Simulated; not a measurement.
The system is LaSe.

```
La Se
1.0
     0.00000    3.03000    3.03000
     3.03000    0.00000    3.03000
     3.03000    3.03000    0.00000
La Se
1 1
Direct
  0.00000 0.00000 0.00000
  0.50000 0.50000 0.50000
```

| Property | Result |
| --- | --- |
| Program | unnamed code |
| Task | relaxation of cell and atoms |
| Functional | LDA |
| Potentials or basis | all-electron LAPW, scalar-relativistic |
| Basis error allowed | 0.001 eV/atom |
| k mesh | 6 × 6 × 6 |
| Occupations | fermi-dirac, width 0.05 eV |
| Spin | no spin polarisation |

At the start: volume 27.82 Å³/atom.

**Question.** Where does the relaxation end?

**Answer.** Over 4 steps the energy falls by 11.7 meV/atom and the volume is 26.68 Å³/atom (-4.1 %); space group Fm-3m (No. 225, to 0.05 Å).

The path:
```csv
step,energy change (eV),largest force (eV/Å),volume (Å³)
1,0.0000,0.0000,55.64
2,-0.0233,0.0000,53.53
3,-0.0235,0.0000,53.35
4,-0.0235,0.0000,53.35
```

Final structure:
```yaml
crystal:
  lattice:
    - [0.00000, 2.98793, 2.98793]
    - [2.98793, 0.00000, 2.98793]
    - [2.98793, 2.98793, 0.00000]
  atoms:
    - { symbol: La, position: [0.00000, 0.00000, 0.00000] }
    - { symbol: Se, position: [0.50000, 0.50000, 0.50000] }
```

Caveat: the k mesh is thin for a metal, which can move the energy by tens of meV per atom.

Cost: the LDA cell relaxation behind this (2 atoms in its input) took 9.2 s on 2 threads of Arm Neoverse V2, with a peak memory of 0.27 GiB. The command was `dft run input.yaml --threads 2 --pin off --max-ram 6144MiB --backend cpu --events-out ev --progress --plain --runs-dir out`. The host was shared, so the time is rough. The program was a development build.
